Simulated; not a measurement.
# HfRh3: elastic constants from stress and strain

```
CELL_PARAMETERS angstrom
3.91100 0.00000 0.00000
0.00000 3.91100 0.00000
0.00000 0.00000 3.91100
ATOMIC_POSITIONS crystal
Hf 0.00000 0.00000 0.00000
Rh 0.00000 0.50000 0.50000
Rh 0.50000 0.00000 0.50000
Rh 0.50000 0.50000 0.00000
```

Atom numbers follow the list: Hf1, Rh2, Rh3, Rh4.

The cell comes from COD entry 1537856, which wasn't checked; take it as a given geometry.

Spin polarisation is left out, and whether a magnetic state lies lower isn't shown here.

Spin–orbit coupling is left out, though it moves levels of the heavy atoms by tenths of an eV or more.

Method: DFT, PBEsol, all-electron LAPW, scalar-relativistic.

Settings: a Γ-centred 9×9×9 k mesh, Fermi–Dirac smearing of 0.05 eV, basis error target 0.5 meV/atom, no spin polarisation.

The unstrained cell is at -2.99 GPa. Large strains and very small stresses are left out. Each strain is applied once, with fractional coordinates held (clamped ions), and σ below is the change of stress, positive in tension. One finite strain gives stress–strain coefficients at this pressure with an error of the order of the strain times third-order constants, a few per cent for each per cent of strain. In a metal the k mesh adds noise of tens of per cent to soft shears.

Problem. With equal xy, yz and zx engineering shear strains of -1 %, the run gives σxy = -1.61 GPa and γxy = 2εxy = -0.0100. Which stiffness follows?

Solution. C44 (clamped ions) = σxy/γxy = 161 GPa.

Problem. Estimate the stiffness probed by this change, and the stress that it gives: equal xy, yz and zx engineering shear strains of +1 %.

Solution. σxy = 1.63 GPa and γxy = 2εxy = 0.0100, so C44 (clamped ions) = σxy/γxy = 163 GPa.

Run times: 3 timed runs behind this (inputs of 4 atoms) needed 90 s to 3.6 min of wall time each, on one thread of Arm Neoverse V1 or Intel Xeon 6975P-C (Granite Rapids). Launch command: `dft run input.yaml --threads 1 --pin off --max-ram 4096MiB --backend cpu --events-out ev --progress --plain --runs-dir out`. The hosts were shared, and the program was a development build.
